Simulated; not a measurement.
# CaSi2: a relaxation, part 2 of 2

The task: find the equilibrium cell of CaSi2.

DFT LDA, scalar-relativistic, plane waves, PAW. The steps go on from the part before.

**4. Relaxing cell and atoms**

Contents of input.yaml:

```yaml
crystal:
  lattice:
    - [3.8853004, 0.0, 0.0]
    - [-1.9426502, 3.3647688478, 0.0]
    - [0.0, 0.0, 4.5592606085]
  atoms:
    - { symbol: Ca, position: [0.0, 0.0, 0.0] }
    - { symbol: Si, position: [0.3333333333, 0.6666666667, 0.4217070432] }
    - { symbol: Si, position: [0.6666666667, 0.3333333333, 0.5782929568] }
basis:
  ecutwfc: 420
kpoints:
  mp_grid: { grid: [12, 12, 10] }
hamiltonian:
  xc: lda
scf:
  occupations: { method: gaussian, width: 0.1 }
output:
  forces: true
  stress: true
  eigenvalues: true
relax:
  adjacent_minimum: "off"
  f_tol: 0.005
  max_steps: 80
  cell: { stress_tol: 0.05 }
```

Log:

```text
Warning: RAYON_NUM_THREADS=1 ignored (pool sized by the plan → 1); use --threads N
Engine: dft, x86_64-unknown-linux-gnu
Pseudopotentials: kind: paw
Pseudopotential: Ca, paw, valence charge 10, recommended cutoff 420 eV (normal), Ca.paw
Pseudopotential: Si, paw, valence charge 4, recommended cutoff 420 eV (normal), Si.paw
Functional definition: SPW92
  exchange = slater_x
  correlation = pw_c
Crystal: 3 atoms, lattice volume = 59.604 Å³
Basis set: ecut = 420 eV, 1179 PW (Γ)
Bands: 13, of which v1, the nominal top of the filled ones, is band 9 counted from 1 (8 counted from 0)
Symmetry: 12 space group operations
Space group: P-3m1 (ITA 164), of the structure as read, at distance tolerance 3.9e-5 Å
k-points: 162 of 1440
Non-local potential: Ca, projectors of the file, l = 0: 3, l = 1: 2, l = 2: 2
Non-local potential: Si, projectors of the file, l = 0: 2, l = 1: 2, l = 2: 2
PAW form: soft (Blöchl's): semilocal exchange-correlation on the pseudo side does not see the compensation charge
PAW frozen core: Ca, regenerated for the run's functional, and the local potential with it (the file was generated under x = pbe(κ = 0.804, μ = 0.2195149727645171), c = pbe(β = 0.06672455060314922))
PAW frozen core: Si, regenerated for the run's functional, and the local potential with it (the file was generated under x = pbe(κ = 0.804, μ = 0.2195149727645171), c = pbe(β = 0.06672455060314922))
PAW one-centre angular grid: Ca, 110 points (default); XC on 64 Gauss nodes
PAW one-centre angular grid: Si, 110 points (default); XC on 64 Gauss nodes
Initial density: superposition of atomic densities (neutral atoms: chi_scale 0, normalization atom), corrected by the library's trained network
Initial wavefunctions: pseudopotential atomic-orbital guess
Functional: x = slater, c = lda
SCF iter   1: F=—  HF=-2991.218536 eV  |F-HF|=—  |Δ(HF+E_count)|=         —  Δρ=5.56e-3  dr2=2.04e-2  ethr=1.77e-3  ⟨swp⟩=6.8  Hψ=14977  notcnv=0
preconditioner: auto → none  [metal: Δε(μ)=0.031 eV  Ē_g=7.185 eV  σ=0.100 eV  W_gap=0.17  n_scr=8 (ndim 8)  ℏωp=15.2 eV  f_vac=0.000  D(μ)=0.78/eV (n_scr^D=2)  sad-step TF]
SCF iter   2: F=—  HF=-2991.214941 eV  |F-HF|=—  |Δ(HF+E_count)|=   3.60e-3  Δρ=3.34e-3  dr2=8.98e-3  ethr=1.13e-4  ⟨swp⟩=1.0  Hψ=3407  notcnv=0
SCF iter   3: F=—  HF=-2991.213227 eV  |F-HF|=—  |Δ(HF+E_count)|=   1.71e-3  Δρ=1.16e-3  dr2=2.43e-3  ethr=4.99e-5  ⟨swp⟩=2.0  Hψ=2972  notcnv=0  defer=1
SCF iter   4: F=—  HF=-2991.212416 eV  |F-HF|=—  |Δ(HF+E_count)|=   8.11e-4  Δρ=2.34e-4  dr2=5.71e-5  ethr=1.35e-5  ⟨swp⟩=2.1  Hψ=2757  notcnv=0  defer=1
SCF iter   5: F=—  HF=-2991.212402 eV  |F-HF|=—  |Δ(HF+E_count)|=   1.40e-5  Δρ=5.94e-5  dr2=6.02e-6  ethr=3.17e-7  ⟨swp⟩=2.8  Hψ=3506  notcnv=0
SCF iter   6: F=—  HF=-2991.212400 eV  |F-HF|=—  |Δ(HF+E_count)|=   1.86e-6  Δρ=1.86e-5  dr2=6.60e-7  ethr=3.34e-8  ⟨swp⟩=2.1  Hψ=2582  notcnv=0
SCF iter   7: F=-2991.212400 eV  HF=-2991.212400 eV  |F-HF|=5.03e-9  |Δ(HF+E_count)|=   2.14e-7  Δρ=2.00e-6  dr2=5.70e-9  ethr=5.56e-10  ⟨swp⟩=5.9  Hψ=10581  notcnv=0
SCF 1 converged in 7 iterations: F = -2991.212400 eV  dr2 = 5.70e-9
relax step   1: F+E_penalty+E_count = -2991.21239988 eV  Δ(F+E_penalty+E_count) = +0.000e0 eV  max|allowed force component| = 1.565e-1 eV/Å  Δτ_max = 0.0000 Å  P = -0.141 GPa  Ω = 59.604 Å³  (7 SCF iters, dr2 threshold 1.00e-7 eV, accepted)
Crystal: 3 atoms, lattice volume = 59.537 Å³
Basis set: ecut = 420 eV, 1155 PW (Γ)
Initial density: handed on by an earlier stage of this run
Initial wavefunctions: those handed on with the density
iter 1 solved again at ethr=9.87e-6 eV; its pass at ethr=3.10e-3 eV (dr2=1.78e-3 eV) is discarded
SCF iter   1: F=—  HF=-2991.224820 eV  |F-HF|=—  |Δ(HF+E_count)|=         —  Δρ=1.47e-3  dr2=1.70e-3  ethr=9.87e-6  ⟨swp⟩=1.6  Hψ=15927  notcnv=0
preconditioner: auto → none  [metal: Δε(μ)=0.038 eV  Ē_g=7.189 eV  σ=0.100 eV  W_gap=0.20  n_scr=8 (ndim 8)  ℏωp=15.2 eV  f_vac=0.000  D(μ)=0.66/eV (n_scr^D=2)]
SCF iter   2: F=—  HF=-2991.224352 eV  |F-HF|=—  |Δ(HF+E_count)|=   4.68e-4  Δρ=5.72e-4  dr2=1.70e-4  ethr=9.46e-6  ⟨swp⟩=2.3  Hψ=2694  notcnv=0
SCF iter   3: F=—  HF=-2991.224331 eV  |F-HF|=—  |Δ(HF+E_count)|=   2.03e-5  Δρ=1.86e-4  dr2=3.07e-5  ethr=9.46e-7  ⟨swp⟩=2.7  Hψ=3514  notcnv=0
SCF iter   4: F=—  HF=-2991.224325 eV  |F-HF|=—  |Δ(HF+E_count)|=   6.63e-6  Δρ=6.28e-5  dr2=1.77e-6  ethr=1.71e-7  ⟨swp⟩=2.1  Hψ=2781  notcnv=0
SCF iter   5: F=-2991.224325 eV  HF=-2991.224325 eV  |F-HF|=5.89e-9  |Δ(HF+E_count)|=   9.32e-9  Δρ=1.04e-5  dr2=4.23e-8  ethr=1.67e-9  ⟨swp⟩=5.2  Hψ=9935  notcnv=0
SCF 2 converged in 5 iterations: F = -2991.224325 eV  dr2 = 4.23e-8
relax step   2: F+E_penalty+E_count = -2991.22432470 eV  Δ(F+E_penalty+E_count) = -1.192e-2 eV  max|allowed force component| = 1.068e-1 eV/Å  Δτ_max = 0.0190 Å  P = +0.533 GPa  Ω = 59.537 Å³  energy of the carried Pulay correction = +1.259e-5 eV  (5 SCF iters, dr2 threshold 3.00e-7 eV, accepted)
Crystal: 3 atoms, lattice volume = 60.260 Å³
Basis set: ecut = 420 eV, 1167 PW (Γ)
iter 1 solved again at ethr=1.43e-5 eV; its pass at ethr=3.10e-3 eV (dr2=2.58e-3 eV) is discarded
SCF iter   1: F=—  HF=-2991.228709 eV  |F-HF|=—  |Δ(HF+E_count)|=         —  Δρ=1.66e-3  dr2=2.57e-3  ethr=1.43e-5  ⟨swp⟩=1.4  Hψ=16404  notcnv=0
preconditioner: auto → none  [metal: Δε(μ)=0.029 eV  Ē_g=7.100 eV  σ=0.100 eV  W_gap=0.16  n_scr=8 (ndim 8)  ℏωp=15.1 eV  f_vac=0.000  D(μ)=0.67/eV (n_scr^D=2)]
SCF iter   2: F=—  HF=-2991.228060 eV  |F-HF|=—  |Δ(HF+E_count)|=   6.50e-4  Δρ=7.57e-4  dr2=3.63e-4  ethr=1.43e-5  ⟨swp⟩=2.2  Hψ=2882  notcnv=0
SCF iter   3: F=—  HF=-2991.227986 eV  |F-HF|=—  |Δ(HF+E_count)|=   7.33e-5  Δρ=3.24e-4  dr2=5.87e-5  ethr=2.02e-6  ⟨swp⟩=2.5  Hψ=3199  notcnv=0
SCF iter   4: F=—  HF=-2991.227979 eV  |F-HF|=—  |Δ(HF+E_count)|=   7.85e-6  Δρ=6.15e-5  dr2=1.25e-6  ethr=3.26e-7  ⟨swp⟩=2.1  Hψ=2548  notcnv=0
SCF iter   5: F=-2991.227979 eV  HF=-2991.227979 eV  |F-HF|=9.11e-10  |Δ(HF+E_count)|=   2.90e-7  Δρ=7.57e-6  dr2=1.92e-8  ethr=1.67e-9  ⟨swp⟩=5.3  Hψ=10389  notcnv=0
SCF 3 converged in 5 iterations: F = -2991.227979 eV  dr2 = 1.92e-8
relax step   3: F+E_penalty+E_count = -2991.22797880 eV  Δ(F+E_penalty+E_count) = -3.654e-3 eV  max|allowed force component| = 1.714e-3 eV/Å  Δτ_max = 0.0201 Å  P = +0.324 GPa  Ω = 60.260 Å³  energy of the carried Pulay correction = -1.234e-4 eV  (5 SCF iters, dr2 threshold 3.00e-7 eV, accepted)
Crystal: 3 atoms, lattice volume = 60.359 Å³
iter 1 solved again at ethr=1.84e-6 eV; its pass at ethr=3.10e-3 eV (dr2=3.32e-4 eV) is discarded
SCF iter   1: F=—  HF=-2991.229065 eV  |F-HF|=—  |Δ(HF+E_count)|=         —  Δρ=5.79e-4  dr2=3.44e-4  ethr=1.84e-6  ⟨swp⟩=2.0  Hψ=15649  notcnv=0
preconditioner: auto → none  [metal: Δε(μ)=0.016 eV  Ē_g=7.078 eV  σ=0.100 eV  W_gap=0.09  n_scr=8 (ndim 8)  ℏωp=15.1 eV  f_vac=0.000  D(μ)=0.67/eV (n_scr^D=2)]
SCF iter   2: F=—  HF=-2991.228968 eV  |F-HF|=—  |Δ(HF+E_count)|=   9.75e-5  Δρ=2.23e-4  dr2=4.21e-5  ethr=1.84e-6  ⟨swp⟩=2.0  Hψ=2867  notcnv=0
SCF iter   3: F=—  HF=-2991.228956 eV  |F-HF|=—  |Δ(HF+E_count)|=   1.13e-5  Δρ=9.86e-5  dr2=5.68e-6  ethr=2.34e-7  ⟨swp⟩=2.5  Hψ=3332  notcnv=0
SCF iter   4: F=—  HF=-2991.228956 eV  |F-HF|=—  |Δ(HF+E_count)|=   7.51e-7  Δρ=4.14e-5  dr2=9.50e-7  ethr=3.15e-8  ⟨swp⟩=1.2  Hψ=2191  notcnv=0
SCF iter   5: F=-2991.228955 eV  HF=-2991.228955 eV  |F-HF|=6.12e-9  |Δ(HF+E_count)|=   1.16e-7  Δρ=7.58e-6  dr2=2.91e-8  ethr=1.67e-9  ⟨swp⟩=5.0  Hψ=9348  notcnv=0
SCF 4 converged in 5 iterations: F = -2991.228955 eV  dr2 = 2.91e-8
relax step   4: F+E_penalty+E_count = -2991.22895542 eV  Δ(F+E_penalty+E_count) = -9.766e-4 eV  max|allowed force component| = 8.046e-4 eV/Å  Δτ_max = 0.0025 Å  P = -0.046 GPa  Ω = 60.359 Å³  energy of the carried Pulay correction = -1.418e-4 eV  (5 SCF iters, dr2 threshold 3.00e-7 eV, accepted)
Crystal: 3 atoms, lattice volume = 60.320 Å³
iter 1 solved again at ethr=2.87e-9 eV; its pass at ethr=3.10e-3 eV (dr2=5.17e-7 eV) is discarded
SCF iter   1: F=—  HF=-2991.228969 eV  |F-HF|=—  |Δ(HF+E_count)|=         —  Δρ=2.39e-5  dr2=5.37e-7  ethr=2.87e-9  ⟨swp⟩=2.5  Hψ=15670  notcnv=0
preconditioner: auto → none  [metal: Δε(μ)=0.018 eV  Ē_g=7.087 eV  σ=0.100 eV  W_gap=0.10  n_scr=8 (ndim 8)  ℏωp=15.1 eV  f_vac=0.000  D(μ)=0.67/eV (n_scr^D=2)]
SCF iter   2: F=—  HF=-2991.228969 eV  |F-HF|=—  |Δ(HF+E_count)|=   1.66e-7  Δρ=1.12e-5  dr2=7.74e-8  ethr=2.87e-9  ⟨swp⟩=2.1  Hψ=2764  notcnv=0
SCF iter   3: F=—  HF=-2991.228969 eV  |F-HF|=—  |Δ(HF+E_count)|=   2.10e-8  Δρ=4.10e-6  dr2=1.42e-8  ethr=4.30e-10  ⟨swp⟩=2.2  Hψ=3025  notcnv=0
SCF iter   4: F=-2991.228969 eV  HF=-2991.228969 eV  |F-HF|=6.59e-11  |Δ(HF+E_count)|=   4.48e-9  Δρ=8.25e-7  dr2=2.76e-10  ethr=5.11e-11  ⟨swp⟩=4.0  Hψ=6972  notcnv=0
SCF 5 converged in 4 iterations: F = -2991.228969 eV  dr2 = 2.76e-10
relax step   5: F+E_penalty+E_count = -2991.22896888 eV  Δ(F+E_penalty+E_count) = -1.346e-5 eV  max|allowed force component| = 1.580e-3 eV/Å  Δτ_max = 0.0004 Å  P = +0.006 GPa  Ω = 60.320 Å³  energy of the carried Pulay correction = -1.345e-4 eV  (4 SCF iters, dr2 threshold 9.21e-9 eV, accepted)
Initial wavefunctions: pseudopotential atomic-orbital guess (no wavefunctions were taken with the density)
iter 1 solved again at ethr=2.83e-7 eV; its pass at ethr=3.10e-3 eV (dr2=5.09e-5 eV) is discarded
SCF iter   1: F=—  HF=-2991.229214 eV  |F-HF|=—  |Δ(HF+E_count)|=         —  Δρ=3.23e-5  dr2=5.66e-8  ethr=2.83e-7  ⟨swp⟩=3.0  Hψ=20706  notcnv=0
SCF iter   2: F=—  HF=-2991.229213 eV  |F-HF|=—  |Δ(HF+E_count)|=   2.21e-7  Δρ=1.61e-5  dr2=1.33e-8  ethr=3.15e-10  ⟨swp⟩=2.0  Hψ=3430  notcnv=0
SCF iter   3: F=—  HF=-2991.229214 eV  |F-HF|=—  |Δ(HF+E_count)|=   7.23e-8  Δρ=1.03e-6  dr2=1.21e-9  ethr=7.39e-11  ⟨swp⟩=2.3  Hψ=2848  notcnv=0
SCF iter   4: F=-2991.229214 eV  HF=-2991.229214 eV  |F-HF|=9.09e-12  |Δ(HF+E_count)|=  2.47e-10  Δρ=2.29e-7  dr2=2.43e-11  ethr=1.00e-12  ⟨swp⟩=4.9  Hψ=10465  notcnv=0
SCF 6 converged in 4 iterations: F = -2991.229214 eV  dr2 = 2.43e-11
relax step   6: F+E_penalty+E_count = -2991.22921356 eV  Δ(F+E_penalty+E_count) = -2.447e-4 eV  max|allowed force component| = 1.541e-3 eV/Å  Δτ_max = 0.0000 Å  P = +0.012 GPa  Ω = 60.320 Å³  stress off target by 2.97e-2 GPa  SCF on the basis re-selected at this cell (its energy is not comparable with the rows above)  (4 SCF iters)
basis re-selected at this cell: Δ(F+E_penalty+E_count) = -2.447e-4 eV, ΔP = +0.006 GPa vs the last step (what re-selecting the basis moved, of the pressure what is left beyond the Pulay correction that the steps carried, after the strain that the cell walked since its last selection, with what the two solves' SCF thresholds leave and, on support functions, any second-order correction that the steps lacked; it is no measure of the basis error at this ecutwfc). This SCF's stress stands 2.97e-2 GPa from its target on what of the cell is left free (relax.cell.stress_tol is 5.00e-2 GPa) and its largest allowed force component is 1.54e-3 eV/Å (relax.f_tol is 5.00e-3 eV/Å): within both
SCF converged after 4 iterations
Free energy (F): -2991.229214 eV
Harris-Foulkes:  -2991.229214 eV  (|F-HF|=9.09e-12)
Internal energy: -2991.225857 eV  (E = F + TS)
E sigma→0 (E₀):  -2991.227535 eV
Entropy (-TS):   -0.003357 eV (-1.119 meV/atom)
Fermi energy:    8.439675 eV
--- Per-component energies (eV) ---
  E_band       = -109.900400
  E_kinetic    = 361.313458
  E_local      = -784.530595  (includes V_loc(G=0)·N_el)
  E_nonlocal   = 121.460163
  E_hartree    = 264.965778
  E_xc         = -246.531200
  E_vxc        = -266.446971  (∫ρ·V_xc dr)
  E_paw        = -1788.471140  (= ΣΔE_a)
  E_vpaw       = -71.627946  (= ΣTr[D̂ρ^β])
  E_aug_tail   = 0.000006  (compensation charges beyond the density's cutoff)
  E_ewald      = -919.884155
  E_core_change = 0.451827  (= ΣΔE_core)
  E_smearing   = -0.003357  (= −TS)
  E_closure    = 0.000000  (closes the sum)
  Σ components = -2991.229214   (vs F -2991.229214, Δ=0.00e0)
--- Forces (eV/Å), atoms counted from 1 ---
  atom   1  Ca     0.00000000    -0.00000000     0.00000000
  atom   2  Si     0.00000000     0.00000000     0.00154060
  atom   3  Si    -0.00000000    -0.00000000    -0.00154060
  max |Σ_I F_I| component: 9.25e-18 eV/Å
--- Stress (GPa, compression-positive) ---
        0.002893       0.000000      -0.000000
       -0.000000       0.002893       0.000000
       -0.000000       0.000000       0.029652
  P = ⅓ Tr σ = 0.0118 GPa (0.118 kbar)
--- Band table (eV; the first three rows and the last of 162) ---
  k-point 0: bands = ["-32.1284", "-13.5344", "-13.3315", "-13.3315", "-3.4073", "4.5518", "6.5068", "6.7072", "6.7072", "9.6412", "10.4720", "10.4720", "11.7228"]
  k-point 1: bands = ["-32.1283", "-13.5376", "-13.3313", "-13.3313", "-3.3702", "4.1728", "6.7374", "6.7374", "6.9577", "9.6683", "10.2210", "10.2210", "11.8867"]
  k-point 2: bands = ["-32.1281", "-13.5461", "-13.3310", "-13.3310", "-3.2692", "3.5018", "6.8217", "6.8217", "7.8458", "9.7435", "9.8043", "9.8043", "11.5289"]
  k-point 161: bands = ["-32.1122", "-13.5181", "-13.4416", "-13.4416", "0.0561", "0.0561", "3.4875", "5.8290", "5.8290", "9.2516", "11.6922", "11.6922", "12.7246"]
--- Relaxed structure (5 steps of the walk, 5 accepted, 1 SCFs on fresh bases) ---
  F+E_penalty+E_count = -2991.22921356 eV   max|allowed force component| = 1.541e-3 eV/Å   (the final SCF, on the basis selected at the relaxed cell)
  cell:  # Å, volume = 60.3200 Å³
    - [3.847452313182761, -3.064975351171796e-33, 1.1098515196334608e-17]
    - [-1.9237261565913806, 3.331991443065473, -5.549257598167303e-18]
    - [1.3023709349987342e-17, -4.121148393842126e-33, 4.70526494811982]
  atoms:
    - { symbol: Ca, position: [8.237300156301671e-35, -6.65790463789866e-35, -7.418412301374843e-68] }
    - { symbol: Si, position: [0.33333333333333337, 0.6666666666666667, 0.41359710026166857] }
    - { symbol: Si, position: [0.6666666666666667, 0.33333333333333337, 0.5864028997383315] }
```

Run time: 22 s. Hardware: 1 thread of an x86-64 CPU, shared host; peak memory 0.47 GiB.

The steps of the relaxation:

```
step  E - E(step 1) (eV/cell)  largest force component (eV/Å)  pressure (GPa)  volume (Å³)
   1                   0.0000                          0.1565           -0.14        59.60
   2                  -0.0119                          0.1068            0.53        59.54
   3                  -0.0156                          0.0017            0.32        60.26
   4                  -0.0166                          0.0008           -0.05        60.36
   5                  -0.0166                          0.0016            0.01        60.32
   6                  -0.0168                          0.0015            0.01        60.32
```

Step 1 is the start. Step 6 repeats the geometry before it on a plane-wave basis chosen anew for that cell, so its energy need not be comparable with the rows above.

|  | before | after | change |
| --- | --- | --- | --- |
| a (Å) | 3.885 | 3.847 | -1.0 % |
| b (Å) | 3.885 | 3.847 | -1.0 % |
| c (Å) | 4.559 | 4.705 | +3.2 % |
| volume (Å³/atom) | 19.87 | 20.11 | +1.2 % |
| shortest distance (Å) | 2.354 | 2.365 | +0.5 % |
| space group (0.01 Å) | P-3m1 | P-3m1 | same |

Forces and stress were held to the start's 12 operations: a distortion of lower symmetry was not tested.

**5. Outcome**

This closing draws on all 2 parts. Changes of volume or cell count from the first structure of part 1.

```
                                                               quantity                                                                       value
                                                           relaxed cell  a = 3.847 Å, b = 3.847 Å, c = 4.705 Å, α = 90.00°, β = 90.00°, γ = 120.00°
                                                   space group (0.01 Å)                                                             P-3m1 (No. 164)
                                                                 volume                                                               20.11 Å³/atom
formation energy (elements from runs with the same settings, not shown)                                                               -0.44 eV/atom
                                                        gap on the mesh                                                                none (metal)
```

The relaxed volume is 9.6 % smaller than at the start. The shape changed too: the edges of the input's cell moved by -0.1, -0.1, -9.5 %.
